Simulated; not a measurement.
**Varying the input for HgS**

All trials start from this input:

```yaml
crystal:
  lattice:
    - [0.0, 2.9696625333, 2.9696625333]
    - [2.9696625333, 0.0, 2.9696625333]
    - [2.9696625333, 2.9696625333, 0.0]
  atoms:
    - { symbol: Hg, position: [0.0, 0.0, 0.0] }
    - { symbol: S, position: [0.25, 0.25, 0.25] }
basis:
  ecutwfc: 420
kpoints:
  mp_grid: { grid: [4, 4, 4] }
hamiltonian:
  xc: pbe
scf:
  occupations: { method: gaussian, width: 0.1 }
output:
  forces: true
  stress: true
  eigenvalues: true
```

Command:

```bash
dft run input.yaml --threads 1 --pin off --max-ram 1331MiB --backend cpu --events-out ev --progress --plain --runs-dir out
```

The run converges in 6 SCF iterations on 8 irreducible k-points: pressure 1.69 GPa, no gap.

The inputs are trials, many of them unsound on purpose. Their numbers show the effect of the settings and aren't properties of the material. Each trial's input is given as a difference from the reference's; energies are extrapolated to zero smearing where there is one, and pressure is positive in compression.

Trial 1:

```diff
 hamiltonian:
+  dispersion: mbd
 scf:
+  max_iter: 98
```

The program refuses the input:

```text
Error: YAML parse error: error: line 15 column 15: hamiltonian.dispersion: `mbd` is not `none`, `rvv10`, `d3bj`, `d3bjatm`, `d4` or a map `{method: …, s8: …, a1: …, a2_bohr: …}` (numbers without units, a2 in bohr) or `{method: …, functional: …}`
```

Trial 2:

```diff
 basis:
-  ecutwfc: 420
+  ecutwfc: 250
 hamiltonian:
-  xc: pbe
+  xc: rpbe
 scf:
-  occupations: { method: gaussian, width: 0.1 }
+  occupations: { method: cold, width: 3.4 }
+  max_iter: 64
+magnetization:
+  spin_polarized: true
+  initial_magnetization: 6.0
```

The run converges in 14 SCF iterations on 8 irreducible k-points: pressure -2.36 GPa (unreliable at so low a cutoff), no gap, cell moment 0.00 μB. It warns that the cutoff lies under the recommended one, 420 eV for these potentials; that the starting moments were lost; that the state wasn't tested for a lower one.

Trial 3:

```diff
 hamiltonian:
-  xc: pbe
+  xc: revpbe
 scf:
+  max_iter: 30
+  convergence: { dr2_threshold: "1e-11 eV" }
```

The run converges in 9 SCF iterations on 8 irreducible k-points: pressure 3.24 GPa, no gap.

Trial 4:

```diff
 crystal:
   atoms:
-    - { symbol: S, position: [0.25, 0.25, 0.25] }
+    - { symbol: S, position: [0.258418465, 0.258418465, 0.241581535] }
 scf:
-  occupations: { method: gaussian, width: 0.1 }
+  occupations: { method: fixed }
+  max_iter: 80
+  convergence: { dr2_threshold: "1e-5 eV" }
 output:
-  forces: true
+  forces: false
```

It warns that the SCF threshold is loose for the stress. The run stops unconverged after 80 SCF iterations:

```text
Error: did not converge after 80 iterations: dr2 = 8.58e-4 (threshold 1.00e-5), under the density mixer `msr1`, which `scf.mixing.algorithm: auto` chose by the deck's other keys (type `scf.mixing.algorithm: msr1` to keep it); at k-index 0, counted from 0 in this SCF's own list of k-points …
```

Next try, with these keys changed back:

```diff
 scf:
-  occupations: { method: fixed }
+  occupations: { method: gaussian, width: 0.1 }
```

The run converges in 6 SCF iterations on 18 irreducible k-points: energy 1.69 meV per atom above the reference, pressure 1.74 GPa, no gap. It warns that the SCF threshold is loose for the stress.

Trial 5:

```diff
 basis:
-  ecutwfc: 420
+  ecutwfc: 280
 kpoints:
-  mp_grid: { grid: [4, 4, 4] }
+  mp_grid: { grid: [1, 1, 1] }
```

The run converges in 10 SCF iterations on 1 irreducible k-point: energy 5.07 eV per atom above the reference, pressure 50.15 GPa, no gap. It warns that the cutoff lies under the recommended one, 420 eV for these potentials.

Trial 6:

```diff
 hamiltonian:
+  hubbard:
+    sites: [{ species: Hg, l: d, u_eff: 0.67 }]
+    projectors: ortho-atomic
 scf:
+  mixing: { ndim: 6, preconditioner: local_kerker, globalisation: backtrack }
+  initial_density: { chi_scale: 0, normalization: atom }
+  max_iter: 67
```

The run converges in 8 SCF iterations on 8 irreducible k-points: pressure 1.81 GPa, no gap. It warns that the count of filled bands differs between k-points. Under a U the state reached may not be the lowest.

Trial 7:

```diff
 scf:
-  occupations: { method: gaussian, width: 0.1 }
+  occupations: { method: tetrahedron_uncorrected }
```

The run converges in 6 SCF iterations on 8 irreducible k-points: energy 0.60 meV per atom above the reference, pressure 1.69 GPa, no gap. It warns that the printed bands weren't solved further after the SCF.

Trial 8:

```diff
 hamiltonian:
+  dispersion: rvv10
 scf:
+  mixing: { algorithm: msr1 }
+  max_iter: 64
```

The program refuses the input:

```text
Error: inconsistent input (hamiltonian.dispersion, hamiltonian.xc): `dispersion: rvv10` has no transferable b for PBE exchange — Sabatini et al. (2013) fitted b=6.3 to rPW86, and the PBE refits of Peng & Perdew (2017) are task-dependent (b=6.6 S22 / b=10.0 layered). Use `xc: {exchange: rpw86 …
```

Next try, with these keys changed back:

```diff
 hamiltonian:
-  dispersion: rvv10
```

The run converges in 6 SCF iterations on 8 irreducible k-points: the reference's energy to 0.01 meV per atom, pressure 1.69 GPa, no gap.

Timing: 9 of the runs behind this (inputs of 2 atoms; 1 unconverged or failed) lasted 0.93 to 12 s of wall time each (median 2.1 s), on one thread (processor not recorded). For example: PBE single point (5 runs), 0.93 to 2.6 s each; revPBE single point, 2.1 s; PBE+U single point, 2.4 s; RPBE single point, 3.3 s. The times give a sense of scale, and aren't a controlled comparison. The program was a development build.
